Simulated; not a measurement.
Write the native input for the program that does the following.

| Quantity | Value |
| --- | --- |
| Task | relaxation of cell and atoms |
| Functional | PBEsol |
| Potentials or basis | built-in PAW |
| Cutoff | 420 eV (not typed: the program's choice for these potentials) |
| k mesh | 10 × 10 × 10 |
| Occupations | fermi-dirac, width 0.05 eV |
| Spin | no spin polarisation |
| Target pressure | 20 GPa |
| Target pressure (GPa) | 20 |

Lu:

```
Lu
1.0
    -1.95411    1.95411    1.95411
     1.95411   -1.95411    1.95411
     1.95411    1.95411   -1.95411
Lu
1
Direct
  0.00000 0.00000 0.00000
```

This isn't the form of Lu at room conditions, which is hcp.

The input as run:

input.yaml

```yaml
crystal:
  lattice:
    - [-1.9541071088, 1.9541071088, 1.9541071088]
    - [1.9541071088, -1.9541071088, 1.9541071088]
    - [1.9541071088, 1.9541071088, -1.9541071088]
  atoms:
    - { symbol: Lu, position: [0.0, 0.0, 0.0] }
hamiltonian:
  xc: pbesol
  pseudopotentials: { kind: paw }
kpoints:
  mp_grid: { grid: [10, 10, 10] }
scf:
  occupations: { method: fermi_dirac, width: 0.05 }
output:
  forces: true
  stress: true
  eigenvalues: true
  write_density: true
  write_potential: true
  elf: true
  volumetric_format: npy
relax:
  f_tol: 0.01
  max_steps: 40
  cell: { stress_tol: 0.05, p_target: 20.0 }
```

Potentials or basis: built-in PAW.

The run is started by

```bash
$ dft run input.yaml --threads 2 --pin off --max-ram 5632MiB --backend cpu --events-out ev --progress --plain --runs-dir out
```

Results of the run:

| Item | Value |
| --- | --- |
| Relaxed volume | 21.08 Å³/atom |
| Relaxed cell | a = 3.014 Å, b = 3.014 Å, c = 3.014 Å, α = 109.47°, β = 109.47°, γ = 109.47° |
| Space group after relaxing (to 0.05 Å) | Im-3m (No. 229) |
| Energy change on relaxing (the enthalpy is what falls) | +328.8 meV/atom |
| Ionic steps | 8 |
| Pressure after relaxing | 20.0 GPa |
| Band gap on the k mesh | none (metal or under the smearing width) |

Caveat: the volume moved by over 15 %; the plane-wave basis is chosen anew once the cell has moved, so the energies of steps on either side of that aren't comparable; the PAW data sets come from PBE, with cores solved anew for the run's functional, which leaves a small shift of forces and pressure.

It took 7.3 s on 2 threads of Arm Neoverse V2 (shared host), peak memory 0.31 GiB.
